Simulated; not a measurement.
Structure: COD 9008528, as refined from experiment and not relaxed.

An input for Ba: DFT, r2SCAN, all-electron LAPW, scalar-relativistic.

Command: `dft run input.yaml --threads 1 --pin off --max-ram 2048MiB --backend cpu --events-out ev --progress --plain --runs-dir out` The run took 5.3 s on 1 thread of Intel(R) Xeon(R) Platinum 8375C CPU @ 2.90GHz (Ice Lake), on a shared host, peak memory 0.31 GiB.

```yaml
crystal:
  lattice:
    - [-2.5, 2.5, 2.5]
    - [2.5, -2.5, 2.5]
    - [2.5, 2.5, -2.5]
  atoms:
    - { symbol: Ba, position: [0.0, 0.0, 0.0] }
kpoints:
  mp_grid: { grid: [10, 10, 10] }
  band_path:
    path:
      - [0.0, 0.0, 0.0]
      - [0.5, -0.5, 0.5]
      - [0.0, 0.0, 0.5]
      - [0.0, 0.0, 0.0]
      - [0.25, 0.25, 0.25]
      - [0.5, -0.5, 0.5]
      - [0.25, 0.25, 0.25]
      - [0.0, 0.0, 0.5]
    npoints: 5
scf:
  occupations: { method: fermi_dirac, width: 0.05 }
hamiltonian:
  xc: r2scan
  pseudopotentials: { kind: all_electron, lapw: { basis_error: 0.0005 } }
output:
  forces: true
  stress: true
  eigenvalues: true
```

Set-up and iterations as logged by the program (the results part is left out, to be predicted):

```
LAPW: plane waves up to 4.624 Å⁻¹, error target 5.0e-4 eV per atom; small_component_spin mean_spin; Ba in spheres of 2.165 Å, 20 of its electrons in bands, Dirac shells []
Engine: dft
Pseudopotentials: kind: all_electron
Pseudopotential: Ba, LAPW, valence charge 20, Koelling and Harmon's equation, gaussian nucleus
Functional definition: r2SCAN
  parameter k0 = 0.174
  parameter k1 = 0.065
  parameter a1 = 4.9479
  exchange = r2scan_x(k0 = k0, k1 = k1, a1 = a1)
  correlation = r2scan_c
Crystal: 1 atoms, lattice volume = 62.500 Å³
Basis set: ecut = 81.4782162114722 eV, 87 PW (Γ), exchange–correlation at level 3
Bands: 14, of which v1, the nominal top of the filled ones, is band 10 counted from 1 (9 counted from 0)
Symmetry: 48 space group operations
Space group: Im-3m (ITA 229), of the structure as read, at distance tolerance 4.0e-5 Å
k-points: 47 of 1000
Non-local potential: Ba, projectors of the file, none
Initial density: superposition of atomic densities (chi_scale 0.1, normalization cell)
Initial wavefunctions: plane waves of lowest kinetic energy (no species holds an atomic orbital)
Functional: x = r2scan, c = r2scan; τ floored in thin density (d = 2e-4 eV/Å³)
iter 1 solved again at ethr=3.29e-5 eV; its pass at ethr=1.00e-1 eV (dr2=6.57e-3 eV) is discarded
SCF iter   1: F=—  HF=-221400.472357 eV  |F-HF|=—  |Δ(HF+E_count)|=         —  Δρ=2.59e-3  dr2=6.62e-3  dr2_τ=2.54e-3  ethr=3.29e-5  ⟨swp⟩=6.3  Hψ=5198  notcnv=0
SCF iter   2: F=—  HF=-221400.522089 eV  |F-HF|=—  |Δ(HF+E_count)|=   4.97e-2  Δρ=2.24e-3  dr2=5.19e-3  dr2_τ=2.18e-3  ethr=3.29e-5  ⟨swp⟩=3.0  Hψ=2285  notcnv=0
SCF iter   3: F=—  HF=-221400.548338 eV  |F-HF|=—  |Δ(HF+E_count)|=   2.62e-2  Δρ=1.57e-3  dr2=2.74e-3  dr2_τ=2.21e-4  ethr=2.59e-5  ⟨swp⟩=2.9  Hψ=2395  notcnv=0
SCF iter   4: F=—  HF=-221400.551777 eV  |F-HF|=—  |Δ(HF+E_count)|=   3.44e-3  Δρ=5.18e-4  dr2=3.75e-4  dr2_τ=1.65e-4  ethr=1.37e-5  ⟨swp⟩=3.0  Hψ=2238  notcnv=0
iter 5 solved again at ethr=1.64e-7 eV; its pass at ethr=1.87e-6 eV (dr2=3.28e-5 eV) is discarded
SCF iter   5: F=—  HF=-221400.551968 eV  |F-HF|=—  |Δ(HF+E_count)|=         —  Δρ=1.37e-4  dr2=3.28e-5  dr2_τ=5.23e-6  ethr=1.64e-7  ⟨swp⟩=2.0  Hψ=3560  notcnv=0
the basis was enlarged: its passes take 3.5 MiB over the memory plan, 1 of 1 planned eigensolver slots
SCF iter   6: F=—  HF=-221400.551973 eV  |F-HF|=—  |Δ(HF+E_count)|=   4.60e-6  Δρ=6.06e-5  dr2=5.23e-6  dr2_τ=1.63e-6  ethr=1.64e-7  ⟨swp⟩=3.0  Hψ=2280  notcnv=0
SCF iter   7: F=—  HF=-221400.551975 eV  |F-HF|=—  |Δ(HF+E_count)|=   1.78e-6  Δρ=1.65e-5  dr2=2.71e-7  dr2_τ=1.29e-6  ethr=2.61e-8  ⟨swp⟩=2.0  Hψ=2177  notcnv=0
SCF iter   8: F=-221400.551975 eV  HF=-221400.551975 eV  |F-HF|=5.48e-8  |Δ(HF+E_count)|=   3.00e-7  Δρ=4.08e-6  dr2=9.42e-9  dr2_τ=1.41e-9  ethr=1.36e-9  ⟨swp⟩=3.0  Hψ=2247  notcnv=0  defer=1
```

(1) What pressure will this run report?

(2) Is there a band gap?

Answers

(1) 0.36 GPa (positive in compression).

(2) none: bands cross the Fermi level, a metal.
